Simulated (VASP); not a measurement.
SrC2: single point with PBEsol

Crystal: SrC2.

```xyz
3
Lattice="2.3285 1.3444 2.3067 -2.3285 1.3444 2.3067 0.0000 -2.6888 2.3067" Properties=species:S:1:pos:R:3 pbc="T T T"
Sr    0.0000    0.0000    0.0000
C     0.0000    0.0000    4.0936
C     0.0000    0.0000    2.8264
```

The cell comes from a database or a generator and needn't be the stable form of this composition.

The cell isn't the ideal one: strain -0.0750 x Voigt [1, 1, 0, 0, 0, 0], atoms carried along.

```yaml
Program: VASP 6.6.1
Task: single point
Functional: PBEsol
Potentials_or_basis: VASP PAW PBE potentials, release 64 (Sr_sv, C)
Cutoff: 520 eV
k_mesh: 9 × 9 × 9
Occupations: gaussian, width 0.05 eV
Spin: no spin polarisation
```

The pressure is 6.5 GPa. The largest force is 0.285 eV/Å. The band gap on the k mesh is 1.17 eV, indirect (least direct gap 2.02 eV).

Forces on the atoms (eV/Å):
```
Sr   0.000  0.000  0.000
C    0.000  0.000 -0.285
C    0.000  0.000  0.285
```

Stress tensor (GPa, compression positive):
```
8.36 0.00 0.00
0.00 8.36 0.00
0.00 0.00 2.78
```

Levels at points of the mesh, in eV from the valence-band top:
| k point | band 5 | band 6 | band 7 | band 8 | band 9 | band 10 | band 11 | band 12 | band 13 | band 14 |
| --- | --- | --- | --- | --- | --- | --- | --- | --- | --- | --- |
| (0.00, 0.00, 0.00) | -13.32 | -2.73 | -2.29 | -0.85 | -0.85 | 1.17 | 1.17 | 5.78 | 5.78 | 8.29 |

It took 36 s on 1 thread of Intel(R) Xeon(R) 6975P-C (Granite Rapids) (shared host), peak memory 0.19 GiB.

Caveat: the PAW data sets were made with another functional, which shifts forces and pressure a little; an odd mesh through Γ misses points on the zone boundary, where band edges often lie.
